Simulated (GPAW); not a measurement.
Ir:

```
CELL_PARAMETERS angstrom
0.00000 1.91560 1.91560
1.91560 0.00000 1.91560
1.91560 1.91560 0.00000
ATOMIC_POSITIONS crystal
Ir 0.00000 0.00000 0.00000
```

```yaml
Program: GPAW 26.7.0
Task: relaxation of cell and atoms
Functional: PBEsol
Dispersion: D4
Potentials_or_basis: PAW data sets generated in the run's folder for this functional
Cutoff: 600 eV
Basis: pw
k_mesh: 12 × 12 × 12
Occupations: fermi-dirac, width 0.05 eV
Spin: no spin polarisation
```

At the start: pressure -7.4 GPa; volume 14.06 Å³/atom.

Where does the relaxation end?

Over 3 steps the energy falls by 6.1 meV/atom and the volume is 13.80 Å³/atom (-1.9 %); space group Fm-3m (No. 225, to 0.05 Å).

The path:
| step | energy change (eV) | largest force (eV/Å) | pressure (GPa) | volume (Å³) |
| --- | --- | --- | --- | --- |
| 1 | 0.0000 | 0.0000 | -7.43 | 14.06 |
| 2 | -0.0047 | 0.0000 | 3.64 | 13.67 |
| 3 | -0.0061 | 0.0000 | -0.10 | 13.80 |

Final structure:
```yaml
crystal:
  lattice:
    - [0.00000, 1.90356, 1.90356]
    - [1.90356, 0.00000, 1.90356]
    - [1.90356, 1.90356, 0.00000]
  atoms:
    - { symbol: Ir, position: [0.00000, 0.00000, 0.00000] }
```

Caveat: the real-space grid changes only in steps as the cell moves; pairwise dispersion overbinds metals, which lowers pressure and volume.

Run time: the PBEsol+D4 cell relaxation behind this took 33 s on one thread of Arm Neoverse V1. The host was shared, so the time is rough.
